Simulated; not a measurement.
Density of states of ZrSnTe (P4/nmm, a = 4.093 Å, b = 4.093 Å, c = 8.794 Å, α = 90.00°, β = 90.00°, γ = 90.00°), in states per eV and primitive cell, averaged over bins of 0.3 eV. Theory: DFT r2SCAN, scalar-relativistic, plane waves, PAW.

Settings: cutoff 500 eV, Γ-centred mesh 10×10×4 on the computed 6-atom cell, Gaussian smearing of 0.10 eV; no spin polarisation.

The cell is relaxed at this level. The states (both spins) are summed by tetrahedra on a 15×15×6 mesh at the self-consistent density. Energies are bin centres; the table starts no lower than −8 eV and ends at 6 eV, or lower where the solved bands end.

It is a metal at this level.

```
E − E_F (eV) total Zr 4d Te 5p Sn 5p Sn 5s
       -7.90   0.78   0.08   0.02   0.21   0.44
       -7.60   0.94   0.10   0.02   0.21   0.57
       -7.30   0.88   0.10   0.02   0.18   0.54
       -7.00   0.59   0.07   0.02   0.16   0.32
       -6.70   0.46   0.06   0.02   0.14   0.23
       -6.40   0.41   0.05   0.02   0.13   0.20
       -6.10   0.69   0.08   0.24   0.14   0.15
       -5.80   3.36   0.45   1.99   0.41   0.20
       -5.50   5.11   0.68   3.17   0.58   0.16
       -5.20   2.49   0.33   1.27   0.49   0.14
       -4.90   2.18   0.30   1.07   0.48   0.16
       -4.60   2.77   0.42   1.52   0.49   0.14
       -4.30   2.72   0.42   1.32   0.61   0.12
       -4.00   3.03   0.54   1.51   0.63   0.12
       -3.70   4.23   0.83   2.37   0.70   0.09
       -3.40   5.99   1.26   3.42   0.95   0.09
       -3.10   5.43   1.36   2.81   0.98   0.08
       -2.80   4.56   1.32   1.87   1.16   0.07
       -2.50   3.42   1.11   1.30   0.82   0.07
       -2.20   3.78   1.49   0.85   1.22   0.08
       -1.90   4.94   2.15   0.91   1.64   0.08
       -1.60   4.61   1.98   0.96   1.45   0.07
       -1.30   3.46   1.54   0.84   0.90   0.07
       -1.00   2.04   0.89   0.47   0.54   0.06
       -0.70   1.25   0.49   0.30   0.35   0.05
       -0.40   1.35   0.78   0.15   0.31   0.05
       -0.10   0.90   0.59   0.08   0.16   0.03
        0.20   1.93   1.50   0.11   0.17   0.03
        0.50   2.40   1.81   0.19   0.13   0.08
        0.80   3.62   2.68   0.36   0.18   0.11
        1.10   5.35   4.01   0.44   0.31   0.14
        1.40   7.90   5.69   0.47   0.67   0.33
        1.70   9.08   6.50   0.51   0.67   0.58
        2.00   7.62   5.17   0.47   0.64   0.51
        2.30   3.68   2.10   0.46   0.42   0.24
        2.60   4.50   2.44   0.83   0.57   0.24
        2.90   5.48   2.94   1.20   0.64   0.16
        3.20   4.15   1.99   0.94   0.58   0.09
        3.50   4.48   1.89   0.87   0.85   0.16
        3.80   4.18   1.26   0.60   0.80   0.08
        4.10   3.42   0.69   0.36   0.83   0.09
        4.40   3.53   0.66   0.30   1.03   0.09
        4.70   4.07   0.85   0.36   1.22   0.08
```

The columns after the total are the main Löwdin projections on the occupied valence shells of the potentials; 4 others are left out. The rest of the total lies in those, in shells that are empty in the free atom, which aren't projected, and between the atoms.

Spin-orbit coupling is left out, which matters for the bands of heavy elements.

Whether ZrSnTe exists in this form wasn't checked.

Cost: 1 run of about 4.6 core-minutes, on Arm Neoverse V1 (shared hosts).